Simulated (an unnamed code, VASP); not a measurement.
AlCu in VASP and in the unnamed code

File INCAR:

```
ALGO = Normal
EDIFF = 1E-6
ENCUT = 520
GGA = PS
ISIF = 2
ISMEAR = 0
LASPH = True
LCHARG = True
LELF = True
LREAL = False
LVHAR = True
LWAVE = False
NBANDS = 14
NELM = 60
PREC = Accurate
SIGMA = 0.1
```

Contents of KPOINTS:

```
k-points
0
Gamma
  12 12 12
```

Contents of POSCAR:

```
AlCu
1.0
    2.9225712750     -0.0299750900      0.0299750900
   -0.0299750900      2.9225712750      0.0299750900
    0.0299750900      0.0299750900      2.9225712750
Al Cu
1 1
Direct
    0.0000000000      0.0000000000      0.0000000000
    0.5000000000      0.5000000000      0.5000000000
```

Input for the unnamed code:

```yaml
crystal:
  lattice:
    - [2.922571275, -0.02997509, 0.02997509]
    - [-0.02997509, 2.922571275, 0.02997509]
    - [0.02997509, 0.02997509, 2.922571275]
  atoms:
    - { symbol: Al, position: [0.0, 0.0, 0.0] }
    - { symbol: Cu, position: [0.5, 0.5, 0.5] }
basis:
  ecutwfc: 420
kpoints:
  mp_grid: { grid: [12, 12, 12] }
hamiltonian:
  xc: pbesol
scf:
  occupations: { method: gaussian, width: 0.1 }
output:
  forces: true
  stress: true
  eigenvalues: true
```

Alike in both runs: task single point; functional PBEsol; k mesh 12 × 12 × 12; occupations gaussian, width 0.1 eV; no spin polarisation.

|  | VASP | unnamed code |
| --- | --- | --- |
| version | VASP 6.6.1 | unnamed code |
| potentials or method | VASP PAW PBE potentials, release 64 (Al, Cu) | scalar-relativistic, plane waves, PAW |
| plane-wave cutoff (eV) | 520 | 420 |
| valence electrons in the cell | 14 | 22 |

The unnamed code gave:

```
gap on the k mesh at the Fermi level (eV)       : none
pressure (GPa)                                  : 4.9
largest component of the traceless stress (GPa) : 1.54
```

Task: Which values does VASP return?

Result: gap on the k mesh at the Fermi level (eV): none; pressure (GPa): 5.8; largest component of the traceless stress (GPa): 1.51.

A gap of «none» marks a metal or a gap that the smearing closes. The two sets of potentials don't hold the same shells in valence.

Caveats: the PAW data sets were made with another functional, which shifts forces and pressure a little (VASP).
